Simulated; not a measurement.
# SiO2 (P3_221): relaxation of cell and atoms with PBE

Aim: the relaxation of cell and atoms of SiO2 with PBE.

All numbers are computed with an electronic-structure code; they aren't measurements. Logs are shortened: lines on timing, memory, paths and dates and some standing lists are left out, and cuts for length are marked.

## 1. Starting point

The structure is trigonal, space group P3_221 (No. 154). Conventional cell: a = 4.917 Å, b = 4.917 Å, c = 5.432 Å, α = 90.00°, β = 90.00°, γ = 120.00°. Si (site symmetry 2) is surrounded by 4 O at 1.61 to 1.62 Å. O (site symmetry 1) has 2 Si at 1.61 to 1.62 Å as nearest neighbours.

The cell comes from a database or a generator and needn't be the stable form of this composition.

## 2. Relaxation of cell and atoms, PBE, target pressure 5 GPa, at which the enthalpy is minimised

The input, input.yaml:

```yaml
crystal:
  lattice:
    - [4.9165578074, 0.0, 0.0]
    - [-2.4582789037, 4.2578639604, 0.0]
    - [0.0, 0.0, 5.4316252501]
  atoms:
    - { symbol: Si, position: [0.46879823, 0.0, 0.6666666667] }
    - { symbol: Si, position: [0.53120177, 0.53120177, 0.0] }
    - { symbol: Si, position: [0.0, 0.46879823, 0.3333333333] }
    - { symbol: O, position: [0.73143979, 0.14453836, 0.4521804] }
    - { symbol: O, position: [0.85546164, 0.58690143, 0.1188470667] }
    - { symbol: O, position: [0.41309857, 0.26856021, 0.7855137333] }
    - { symbol: O, position: [0.26856021, 0.41309857, 0.2144862667] }
    - { symbol: O, position: [0.58690143, 0.85546164, 0.8811529333] }
    - { symbol: O, position: [0.14453836, 0.73143979, 0.5478196] }
hamiltonian:
  xc: pbe
  pseudopotentials: { kind: paw }
kpoints:
  mp_grid: { grid: [5, 5, 4] }
scf:
  occupations: { method: fermi_dirac, width: 0.05 }
output:
  forces: true
  stress: true
  eigenvalues: true
relax:
  f_tol: 0.01
  max_steps: 40
  cell: { stress_tol: 0.05, p_target: 5.0 }
```

Potentials or basis: built-in PAW.

The run is started by

```
$ dft run input.yaml --threads 4 --pin off --max-ram 11264MiB --backend cpu --events-out ev --progress --plain --runs-dir out
```

What it wrote:

```text
Warning: RAYON_NUM_THREADS=4 ignored (pool sized by the plan → 4); use --threads N
Engine: dft, x86_64-unknown-linux-gnu
Pseudopotentials: kind: paw
Pseudopotential: Si, paw, valence charge 4, recommended cutoff 420 eV (normal), Si.paw
Pseudopotential: O, paw, valence charge 6, recommended cutoff 420 eV (normal), O.paw
Functional definition: PBE
  parameter kappa = 0.804
  parameter beta = 0.06672455060314922
  exchange = pbe_x(kappa = kappa, mu = beta*pi^2/3)
  correlation = pbe_c(beta = beta)
Crystal: 9 atoms, lattice volume = 113.706 Å³
Basis set: ecut = 420 eV, 2209 PW (Γ), exchange–correlation on 72×72×80 points (8 copies of the dense FFT grid, shifted against one another)
Bands: 33, of which v1, the nominal top of the filled ones, is band 24 counted from 1 (23 counted from 0)
Symmetry: 6 space group operations
Space group: P3221 (ITA 154), of the structure as read, at distance tolerance 4.8e-5 Å
k-points: 17 of 100 (time reversal used)
Non-local potential: Si, projectors of the file, l = 0: 2, l = 1: 2, l = 2: 2
Non-local potential: O, projectors of the file, l = 0: 2, l = 1: 2, l = 2: 1
PAW form: soft (Blöchl's): semilocal exchange-correlation on the pseudo side does not see the compensation charge
PAW one-centre angular grid: Si, 110 points (default); XC on 64 Gauss nodes
PAW one-centre angular grid: O, 110 points (default); XC on 64 Gauss nodes
Initial density: superposition of atomic densities (neutral atoms: chi_scale 0, normalization atom), corrected by the library's trained network
Initial wavefunctions: pseudopotential atomic-orbital guess
Functional: x = pbe(κ = 0.804, μ = 0.2195149727645171), c = pbe(β = 0.06672455060314922)
SCF iter   1: F=—  HF=-5322.149126 eV  |F-HF|=—  |Δ(HF+E_count)|=         —  Δρ=1.31e-3  dr2=1.00e-3  ethr=1.77e-3  ⟨swp⟩=6.8  Hψ=3035  notcnv=0  defer=13
preconditioner: auto → Resta (q_TF=auto, 2.363 Å⁻¹)  ε∞=3.0  [insulator: Δε(μ)=5.954 eV  Ē_g=16.962 eV  σ=0.050 eV  W_gap=1.00  n_scr=22 (ndim 8)  ℏωp=24.1 eV  f_vac=0.112  D(μ)=0.00/eV (n_scr^D=0)  ε∞_Penn≈3.0]
SCF iter   2: F=—  HF=-5322.151534 eV  |F-HF|=—  |Δ(HF+E_count)|=   2.41e-3  Δρ=5.72e-4  dr2=1.22e-4  ethr=2.09e-6  ⟨swp⟩=3.0  Hψ=1239  notcnv=0  defer=24
SCF iter   3: F=—  HF=-5322.152017 eV  |F-HF|=—  |Δ(HF+E_count)|=   4.82e-4  Δρ=2.11e-4  dr2=2.56e-5  ethr=2.55e-7  ⟨swp⟩=2.1  Hψ=805  notcnv=0  defer=24
SCF iter   4: F=—  HF=-5322.152080 eV  |F-HF|=—  |Δ(HF+E_count)|=   6.34e-5  Δρ=4.03e-5  dr2=1.28e-6  ethr=5.33e-8  ⟨swp⟩=2.1  Hψ=924  notcnv=0  defer=24
SCF iter   5: F=—  HF=-5322.152082 eV  |F-HF|=—  |Δ(HF+E_count)|=   2.32e-6  Δρ=1.14e-5  dr2=1.89e-7  ethr=2.66e-9  ⟨swp⟩=2.2  Hψ=802  notcnv=0  defer=24
SCF iter   6: F=-5322.152083 eV  HF=-5322.152083 eV  |F-HF|=1.30e-8  |Δ(HF+E_count)|=   4.52e-7  Δρ=2.32e-6  dr2=4.95e-9  ethr=2.08e-10  ⟨swp⟩=10.8  Hψ=2703  notcnv=0
SCF 1 converged in 6 iterations: F = -5322.152083 eV  dr2 = 4.95e-9
relax step   1: F+E_penalty+E_count = -5322.15208284 eV  Δ(F+E_penalty+E_count) = +0.000e0 eV  max|allowed force component| = 2.444e-1 eV/Å  Δτ_max = 0.0000 Å  P = +5.558 GPa  Ω = 113.706 Å³  (6 SCF iters, dr2 threshold 1.00e-7 eV, accepted)
Crystal: 9 atoms, lattice volume = 113.283 Å³
Initial density: handed on by an earlier stage of this run
Initial wavefunctions: those handed on with the density
iter 1 solved again at ethr=3.17e-6 eV; its pass at ethr=3.10e-3 eV (dr2=1.52e-3 eV) is discarded
SCF iter   1: F=—  HF=-5322.153143 eV  |F-HF|=—  |Δ(HF+E_count)|=         —  Δρ=1.47e-3  dr2=1.66e-3  ethr=3.17e-6  ⟨swp⟩=3.0  Hψ=2767  notcnv=0
preconditioner: auto → Resta (q_TF=auto, 2.364 Å⁻¹)  ε∞=3.0  [insulator: Δε(μ)=5.960 eV  Ē_g=16.964 eV  σ=0.050 eV  W_gap=1.00  n_scr=22 (ndim 8)  ℏωp=24.2 eV  f_vac=0.107  D(μ)=0.00/eV (n_scr^D=0)  ε∞_Penn≈3.0]
SCF iter   2: F=—  HF=-5322.152732 eV  |F-HF|=—  |Δ(HF+E_count)|=   4.11e-4  Δρ=7.69e-4  dr2=4.17e-4  ethr=3.17e-6  ⟨swp⟩=2.0  Hψ=867  notcnv=0
SCF iter   3: F=—  HF=-5322.152625 eV  |F-HF|=—  |Δ(HF+E_count)|=   1.06e-4  Δρ=1.27e-4  dr2=1.20e-5  ethr=8.68e-7  ⟨swp⟩=2.2  Hψ=848  notcnv=0
SCF iter   4: F=—  HF=-5322.152625 eV  |F-HF|=—  |Δ(HF+E_count)|=   1.46e-7  Δρ=4.61e-5  dr2=1.42e-6  ethr=2.50e-8  ⟨swp⟩=2.0  Hψ=935  notcnv=0
[... 70 lines left out ...]
SCF 8 converged in 5 iterations: F = -5322.044397 eV  dr2 = 3.16e-8
relax step   8: F+E_penalty+E_count = -5322.04439693 eV  Δ(F+E_penalty+E_count) = +1.406e-2 eV  max|allowed force component| = 7.975e-4 eV/Å  Δτ_max = 0.0077 Å  P = +4.990 GPa  Ω = 107.258 Å³  energy of the carried Pulay correction = +2.112e-3 eV  (5 SCF iters, dr2 threshold 2.49e-7 eV, accepted)
iter 1 solved again at ethr=2.12e-7 eV; its pass at ethr=3.10e-3 eV (dr2=1.02e-4 eV) is discarded
SCF iter   1: F=—  HF=-5322.041818 eV  |F-HF|=—  |Δ(HF+E_count)|=         —  Δρ=5.27e-5  dr2=4.54e-7  ethr=2.12e-7  ⟨swp⟩=3.2  Hψ=4587  notcnv=0
preconditioner: auto → Resta (q_TF=auto, 2.386 Å⁻¹)  ε∞=3.1  [insulator: Δε(μ)=6.019 eV  Ē_g=16.955 eV  σ=0.050 eV  W_gap=1.00  n_scr=22 (ndim 8)  ℏωp=24.8 eV  f_vac=0.074  D(μ)=0.00/eV (n_scr^D=0)  ε∞_Penn≈3.1]
SCF iter   2: F=—  HF=-5322.041832 eV  |F-HF|=—  |Δ(HF+E_count)|=   1.39e-5  Δρ=2.48e-5  dr2=1.22e-7  ethr=9.46e-10  ⟨swp⟩=2.0  Hψ=960  notcnv=0
SCF iter   3: F=—  HF=-5322.041832 eV  |F-HF|=—  |Δ(HF+E_count)|=   1.95e-7  Δρ=8.69e-6  dr2=1.33e-8  ethr=2.55e-10  ⟨swp⟩=2.3  Hψ=917  notcnv=0
SCF iter   4: F=—  HF=-5322.041832 eV  |F-HF|=—  |Δ(HF+E_count)|=   2.70e-8  Δρ=5.75e-7  dr2=4.84e-10  ethr=2.78e-11  ⟨swp⟩=2.4  Hψ=871  notcnv=0
SCF iter   5: F=-5322.041832 eV  HF=-5322.041832 eV  |F-HF|=1.09e-11  |Δ(HF+E_count)|=  5.86e-10  Δρ=2.09e-7  dr2=2.93e-11  ethr=1.00e-12  ⟨swp⟩=6.6  Hψ=2375  notcnv=0
SCF 9 converged in 5 iterations: F = -5322.041832 eV  dr2 = 2.93e-11
relax step   9: F+E_penalty+E_count = -5322.04183184 eV  Δ(F+E_penalty+E_count) = +2.565e-3 eV  max|allowed force component| = 7.500e-4 eV/Å  Δτ_max = 0.0000 Å  P = +4.966 GPa  Ω = 107.258 Å³  stress off target by 3.45e-2 GPa  SCF on the basis re-selected at this cell (its energy is not comparable with the rows above)  (5 SCF iters)
basis re-selected at this cell: Δ(F+E_penalty+E_count) = +2.565e-3 eV, ΔP = -0.023 GPa vs the last step (what re-selecting the basis moved, of the pressure what is left beyond the Pulay correction that the steps carried, after the strain that the cell walked since its last selection, with what the two solves' SCF thresholds leave and, on support functions, any second-order correction that the steps lacked; it is no measure of the basis error at this ecutwfc). This SCF's stress stands 3.45e-2 GPa from its target on what of the cell is left free (relax.cell.stress_tol is 5.00e-2 GPa) and its largest allowed force component is 7.50e-4 eV/Å (relax.f_tol is 1.00e-2 eV/Å): within both
SCF converged after 5 iterations
Free energy (F): -5322.041832 eV
Harris-Foulkes:  -5322.041832 eV  (|F-HF|=1.09e-11)
Internal energy: -5322.041832 eV  (E = F + TS)
E sigma→0 (E₀):  -5322.041832 eV
Fermi energy:    6.151576 eV
--- Per-component energies (eV) ---
  E_band       = -175.442991
  E_kinetic    = 1208.193802
  E_local      = -2778.084693  (includes V_loc(G=0)·N_el)
  E_nonlocal   = 360.619370
  E_hartree    = 987.763541
  E_xc         = -613.555240
  E_vxc        = -712.318124  (∫ρ·V_xc dr)
  E_paw        = -2493.383243  (= ΣΔE_a)
  E_vpaw       = -229.395770  (= ΣTr[D̂ρ^β])
  E_aug_tail   = 0.015528  (compensation charges beyond the density's cutoff)
  E_ewald      = -1993.610897
  E_smearing   = -0.000000  (= −TS)
  E_closure    = 0.000000  (closes the sum)
  Σ components = -5322.041832   (vs F -5322.041832, Δ=0.00e0)
--- Forces (eV/Å), atoms counted from 1 ---
  atom   1  Si    -0.00038220     0.00000000     0.00000000
  atom   2  Si     0.00019110     0.00033099     0.00000000
  atom   3  Si     0.00019110    -0.00033099    -0.00000000
  atom   4  O     -0.00031491    -0.00068416     0.00007852
  atom   5  O      0.00074996     0.00006936     0.00007852
  atom   6  O     -0.00043505     0.00061480     0.00007852
  atom   7  O      0.00074996    -0.00006936    -0.00007852
  atom   8  O     -0.00031491     0.00068416    -0.00007852
  atom   9  O     -0.00043505    -0.00061480    -0.00007852
  max |Σ_I F_I| component: 1.27e-17 eV/Å
--- Stress (GPa, compression-positive) ---
        4.966890       0.000000      -0.000000
        0.000000       4.966890      -0.000000
       -0.000000      -0.000000       4.965511
  P = ⅓ Tr σ = 4.9664 GPa (49.664 kbar)
--- Band table (eV; the first three rows and the last of 17) ---
  k-point 0: bands = ["-16.3125", "-14.7395", "-14.7395", "-14.0828", "-14.0828", "-14.0128", "-4.8704", "-4.8704", "-2.2941", "-2.1491", "-1.9681", "-1.9681", "0.1089", "0.1089", "0.5075", "0.7026", "1.7462", "1.7462", "1.8647", "2.0070", "2.0070", "2.0286", "2.8589", "2.8589", "9.0845", "12.3585", "12.3585", "13.2792", "13.2792", "14.3551", "14.8049", "15.1727", "15.1727"]
  k-point 1: bands = ["-16.1831", "-15.2971", "-14.3051", "-14.0823", "-14.0641", "-14.0263", "-5.6027", "-3.8967", "-2.4993", "-2.2174", "-2.1951", "-1.6381", "-0.0026", "0.3799", "0.5344", "0.9264", "1.5027", "1.5254", "1.7226", "1.7409", "1.9428", "2.2241", "2.9236", "2.9453", "9.7156", "12.1478", "12.4802", "12.5092", "13.6873", "13.8193", "14.6673", "14.8186", "15.1704"]
  k-point 2: bands = ["-15.8197", "-15.8197", "-14.1394", "-14.0573", "-14.0573", "-14.0528", "-5.8728", "-3.0122", "-3.0122", "-2.3105", "-2.3105", "-1.4459", "0.3535", "0.3535", "0.4232", "1.1091", "1.1091", "1.4588", "1.4588", "1.7614", "1.8092", "2.6655", "2.6655", "3.0150", "11.1120", "11.1120", "12.3334", "12.7151", "12.7151", "14.1326", "14.4977", "14.8769", "14.8769"]
  k-point 16: bands = ["-15.6582", "-15.1723", "-14.8973", "-14.2124", "-14.1525", "-14.1317", "-4.6626", "-4.0766", "-3.2196", "-1.9603", "-1.7957", "-1.7183", "-0.1865", "0.0928", "0.5215", "1.0601", "1.2197", "1.3869", "1.9788", "2.1292", "2.1295", "2.2983", "2.4929", "2.7673", "12.0014", "12.5806", "12.8640", "13.0795", "13.1603", "13.6306", "13.9259", "14.3136", "14.6537"]
--- Relaxed structure (7 steps of the walk, 7 accepted, 2 SCFs on fresh bases) ---
  F+E_penalty+E_count = -5322.04183184 eV   max|allowed force component| = 7.500e-4 eV/Å   (the final SCF, on the basis selected at the relaxed cell)
  cell:  # Å, volume = 107.2579 Å³
    - [4.812775652742201, 1.6939196996965254e-32, -1.3353243158482784e-17]
    - [-2.4063878263711005, 4.1679859779899795, 6.676621579241393e-18]
    - [-1.4752152939406183e-17, 1.9637226939222183e-32, 5.346966438592222]
  atoms:
    - { symbol: Si, position: [0.4582858626803823, -3.564893231910827e-19, 0.6666666666666667] }
    - { symbol: Si, position: [0.5417141373196177, 0.5417141373196176, 3.5990703324973663e-19] }
    - { symbol: Si, position: [2.877731123514269e-17, 0.45828586268038235, 0.33333333333333337] }
    - { symbol: O, position: [0.7135126926849468, 0.11881752669233027, 0.4368021093669367] }
    - { symbol: O, position: [0.8811824733076699, 0.5946951659926163, 0.10346877603360345] }
    - { symbol: O, position: [0.4053048340073837, 0.2864873073150535, 0.7701354427002701] }
    - { symbol: O, position: [0.28648730731505345, 0.40530483400738376, 0.22986455729972988] }
    - { symbol: O, position: [0.5946951659926163, 0.8811824733076699, 0.8965312239663965] }
    - { symbol: O, position: [0.11881752669233028, 0.7135126926849467, 0.5631978906330632] }
```

It took 7.2 s on 4 threads of Intel Xeon 6975P-C (Granite Rapids), shared host; peak memory 0.44 GiB.

Results:

```yaml
Free_energy: -5322.0418 eV
Relaxed_volume: 11.92 Å³/atom
Relaxed_cell: a = 4.813 Å, b = 4.813 Å, c = 5.347 Å, α = 90.00°, β = 90.00°, γ = 120.00°
Space_group_after_relaxing_to_0.05_Å: P3_221 (No. 154)
Energy_change_on_relaxing_the_enthalpy_is_what_falls: +12.3 meV/atom
Ionic_steps: 9
Pressure_after_relaxing: 5.0 GPa
Band_gap_on_the_k_mesh: 6.02 eV, indirect (least direct gap 6.23 eV)
```

Step by step:
| step | energy change (eV) | largest force (eV/Å) | volume (Å³) |
| --- | --- | --- | --- |
| 1 | 0.0000 | 0.2841 | 113.71 |
| 2 | -0.0005 | 0.2532 | 113.28 |
| 3 | 0.1024 | 0.2950 | 107.26 |
| 4 | 0.0928 | 0.1869 | 107.29 |
| 5 | 0.0708 | 0.0263 | 108.03 |
| 6 | 0.0769 | 0.0026 | 107.79 |
| 7 | 0.0936 | 0.0027 | 107.79 |
| 8 | 0.1077 | 0.0008 | 107.26 |
| 9 | 0.1103 | 0.0008 | 107.26 |

Final structure:
```cif
data_structure
_symmetry_space_group_name_H-M 'P 1'
_symmetry_Int_Tables_number 1
_cell_length_a 4.8128
_cell_length_b 4.8128
_cell_length_c 5.3470
_cell_angle_alpha 90.000
_cell_angle_beta 90.000
_cell_angle_gamma 120.000
_cell_volume 107.26
loop_
_atom_site_label
_atom_site_type_symbol
_atom_site_fract_x
_atom_site_fract_y
_atom_site_fract_z
_atom_site_occupancy
Si1 Si 0.45829 0.00000 0.66667 1
Si2 Si 0.54171 0.54171 0.00000 1
Si3 Si 0.00000 0.45829 0.33333 1
O1 O 0.71351 0.11882 0.43680 1
O2 O 0.88118 0.59470 0.10347 1
O3 O 0.40530 0.28649 0.77014 1
O4 O 0.28649 0.40530 0.22986 1
O5 O 0.59470 0.88118 0.89653 1
O6 O 0.11882 0.71351 0.56320 1
```

Caveat: odd divisions of the mesh miss points on the zone boundary, where band edges often lie, so the gap on the mesh can be too wide; the plane-wave basis is chosen anew once the cell has moved, so the energies of steps on either side of that aren't comparable; the pressure holds a Pulay correction of +0.6 GPa for the finite cutoff. As with any semilocal functional, this PBE gap is likely too small.
